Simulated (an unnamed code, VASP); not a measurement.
# Two plane-wave programs on MoH

```
CELL_PARAMETERS angstrom
2.92898 0.00000 0.00000
-1.46449 2.53657 0.00000
0.00000 0.00000 5.13978
ATOMIC_POSITIONS crystal
H 0.33333 0.66667 0.25000
H 0.66667 0.33333 0.75000
Mo 0.00000 0.00000 0.00000
Mo 0.00000 0.00000 0.50000
```

The cell comes from a database or a generator and needn't be the stable form of this composition.

Alike in both runs: task single point; functional LDA; k mesh 9 × 9 × 5; no spin polarisation.

|  | VASP | unnamed code |
| --- | --- | --- |
| version | VASP 6.6.1 | unnamed code |
| potentials or method | VASP PAW LDA potentials, release 64 (H, Mo_sv) | plane waves, PAW |
| plane-wave cutoff (eV) | 520 | 600 |
| occupations | fermi-dirac, width 0.1 eV | fermi-dirac |
| valence electrons in the cell | 30 | 30 |

The unnamed code gave:

| Quantity | Value |
| --- | --- |
| pressure (GPa) | -13.2 |
| largest component of the traceless stress (GPa) | 4.65 |

Q: Estimate VASP's values.

A: Pressure (GPa): -12.4; largest component of the traceless stress (GPa): 4.50.

The unnamed code warned: «structure_snapped_to_symmetry».
